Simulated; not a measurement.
A crystal relaxed with r2SCAN has space group Fd-3m:1 (No. 227) and a = 10.285 Å.

```json
{"atom": "Xx", "site": "16c", "x": "0.6250", "y": "0.8750", "z": "0.3750"}
{"atom": "Sb", "site": "16d", "x": "0.1250", "y": "0.8750", "z": "0.3750"}
{"atom": "O", "site": "48f", "x": "0.5000", "y": "0.0000", "z": "0.1993"}
```

The r2SCAN gap is direct at Γ: 0.95 eV. With HSE06 the valence top lies at L and the conduction bottom at Γ, 2.11 eV higher; the smallest vertical gap, at Γ, is 2.12 eV. Least and direct gap differ so little that the kind isn't settled. With PBE the gap is 0.42 eV and direct, at Γ. Meshes: r2SCAN 4×4×4, HSE06 4×4×4, PBE 4×4×4. r2SCAN's ε∞ is 4.2 in all directions.

Question: Which element is Xx?
A. Cu
B. Ag
C. Au
D. Li

Answer: B. Xx is Ag: AgSbO3 (Fd-3m) from a database structure. Around Ag lie 6 O at 2.56 Å; around Sb lie 6 O at 1.97 Å; around O lie 2 Sb at 1.97 Å and 2 Ag at 2.56 Å.

No spin polarisation and no zero-point or thermal motion.

No spin-orbit coupling is included; it can move band edges with weight on the heavy atoms by tenths of an eV.

For a response run the program warns that the ground state's bands aren't all converged, so ε∞ carries an extra error.

Time and hardware: 7 timed runs behind this (inputs of 20 atoms) took 19 s to 4.6 min of wall time each (median 35 s), on one NVIDIA H100 GPU, with 2 threads of AMD EPYC 7R13 (Zen 3). Among them: r2SCAN single point, 19 s; HSE06 single point, 4.3 min. The times give a sense of scale, and aren't a controlled comparison. The hosts were shared, and the program was a development build.
